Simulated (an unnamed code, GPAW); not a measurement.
## Fitting the PBEsol energy curve of TiAu

```
Au Ti
1.0
     3.25400    0.00000    0.00000
     0.00000    3.25400    0.00000
     0.00000    0.00000    3.25400
Au Ti
1 1
Cartesian
  0.0000 0.0000 0.0000
  1.6270 1.6270 1.6270
```

Measurements of this composition are mostly on another form, of space group No. 51.

The cell was scaled at fixed shape and fractions and run with the unnamed code, all-electron LAPW, scalar-relativistic; PBEsol, k mesh 8 × 8 × 8 on the cell of 2 atoms, fermi-dirac occupations of 0.05 eV, no spin polarisation, no spin-orbit coupling. Energies are those that the program minimises, any entropy of the smearing included. For a metal such a mesh isn't converged to the digits shown.

```csv
V (Å³/atom),energy over the lowest row (meV/atom)
16.1939,6.23
16.5384,0.00
16.8830,1.16
17.2275,8.87
17.5721,?
17.9166,41.11
18.2612,64.39
```

Fit the third-order Birch-Murnaghan form, give V0, B0 and B′, and predict the energy left open.

With y = (V0/V)^(2/3), E = E0 + (9 V0 B0/16) [(y - 1)³ B′ + (y - 1)² (6 - 4y)]. Least squares through the rows shown give V0 = 16.6522 Å³/atom, E0 = -0.39 meV, B0 = 159.5 GPa (1 eV/Å³ = 160.218 GPa) and B′ = 4.78, with a largest miss of 0.01 meV. At V = 17.5721 the form with these constants gives 22.42 meV; the run gave 22.41 meV an atom. Other set-ups at this level, from all their volumes (Å³/atom, GPa): GPAW, PAW data sets generated for this functional: V0 16.774, B0 160.1.

Wall time of the runs with 2 atoms in the input: PBEsol equation of state in the unnamed code, 94 s. They ran on one thread of Arm Neoverse V2. Each time covers all that its run computed. The hosts were shared, so the times are rough. The unnamed code was a development build.
